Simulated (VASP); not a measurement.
## TiNi: single point with PBE

TiNi:

```xyz
4
Lattice="2.9881 2.9881 0.0000 2.9881 0.0000 2.9881 2.9881 0.0000 -2.9881" Properties=species:S:1:pos:R:3 pbc="T T T"
Ti    4.4821    1.4940   -1.4940
Ti    4.4821    1.4940    1.4940
Ni    0.0000    0.0000    0.0000
Ni    2.9881    0.0000    0.0000
```

The cell comes from a database or a generator and needn't be the stable form of this composition.

```json
{
 "Program": "VASP 6.6.1",
 "Task": "single point",
 "Functional": "PBE",
 "Potentials or basis": "VASP PAW PBE potentials, release 64 (Ti_sv, Ni)",
 "Cutoff": "520 eV",
 "k mesh": "10 × 10 × 10",
 "Occupations": "fermi-dirac, width 0.05 eV",
 "Spin": "collinear spin, typed start",
 "Starting moments": "[1.0, 1.0, 1.5, 1.5] μB",
 "Dipole correction": "no",
 "Further INCAR settings": "ALGO = Fast; EDIFF = 1e-06; NBANDS = 34"
}
```

The pressure is 3.6 GPa, the band gap on the k mesh is none (metal or under the smearing width) and the net moment is 0.00 μB per cell. The valence electrons inside the program's atomic spheres are Ti 10.26; Ni 9.38.

Levels at points of the mesh, in eV from the Fermi level:
Spin up:
```
           k point  band 20  band 21  band 22  band 23  band 24  band 25
(0.00, 0.00, 0.00)    -2.00    -1.27    -1.27     0.44     0.44     2.58
(0.50, 0.00, 0.00)    -0.74    -0.74    -0.61     0.49     0.49     0.63
(0.00, 0.50, 0.00)    -2.53     0.37     0.37     0.37     0.37     1.42
```
Spin down:
| k point | band 18 | band 19 | band 20 | band 21 | band 22 | band 23 | band 24 | band 25 | band 26 | band 27 |
| --- | --- | --- | --- | --- | --- | --- | --- | --- | --- | --- |
| (0.00, 0.00, 0.00) | -2.00 | -2.00 | -2.00 | -1.27 | -1.27 | 0.44 | 0.44 | 2.58 | 2.58 | 2.58 |
| (0.50, 0.00, 0.00) | -1.70 | -1.30 | -0.74 | -0.74 | -0.61 | 0.49 | 0.49 | 0.63 | 0.63 | 0.91 |
| (0.00, 0.50, 0.00) | -2.53 | -2.53 | -2.53 | 0.37 | 0.37 | 0.37 | 0.37 | 1.42 | 1.42 | 1.42 |

Wall time 3.9 min on 1 thread of Intel(R) Xeon(R) Platinum 8259CL CPU @ 2.50GHz (Skylake/Cascade Lake), with other jobs on the host, peak memory 0.28 GiB.

Caveat: the starting moments collapsed, and a magnetic state may lie lower.
